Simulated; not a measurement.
**LuTe: changes ranked by their effect on the pressure**

```
CELL_PARAMETERS angstrom
0.00000 2.98050 2.98050
2.98050 0.00000 2.98050
2.98050 2.98050 0.00000
ATOMIC_POSITIONS crystal
Lu 0.00000 0.00000 0.00000
Te 0.50000 0.50000 0.50000
```

Atoms are numbered in the order listed.

The conventional cell has a = 5.961 Å, b = 5.961 Å, c = 5.961 Å, α = 90.00°, β = 90.00°, γ = 90.00°. Around Lu (atom 1) lie 6 Te at 2.98 Å. Around Te (atom 2) lie 6 Lu at 2.98 Å.

The cell is COD entry 1538178, as deposited and not checked against the literature; nothing was relaxed.

The calculation used an electronic-structure code, DFT, PBE, all-electron LAPW, scalar-relativistic.

Numerical set-up: a Γ-centred 12×12×12 k mesh, Fermi–Dirac smearing of 0.03 eV, basis error target 1 meV/atom, no spin polarisation.

Spin–orbit coupling is off unless a change turns it on.

In this reference run the pressure is 3.0 GPa (positive in compression). Each change below is made alone, on the same k mesh, with fractional coordinates held unless an atom is moved; x, y and z are the Cartesian axes.

Problem. One change shifts the pressure by -3.4 GPa. Which?
A. spin-orbit coupling on
B. functional pbesol
C. functional lda
D. volume scaled by 1.02
E. no relativity
F. volume scaled by 0.98

Solution. B. The others give: no relativity, +3.9 GPa; volume scaled by 0.98, +1.7 GPa; spin-orbit coupling on, -0.2 GPa; volume scaled by 1.02, -1.5 GPa; functional lda, -5.7 GPa.

Time and hardware: 7 timed runs behind this (inputs of 2 atoms) needed 15 s to 4.5 min of wall time each (median 24 s), on one thread of Intel Xeon 6975P-C (Granite Rapids), where recorded. Launch command: `dft run input.yaml --threads 1 --pin off --max-ram 2048MiB --backend cpu --events-out ev --progress --plain --runs-dir out`. Some hosts were shared with other jobs. The program was a development build.
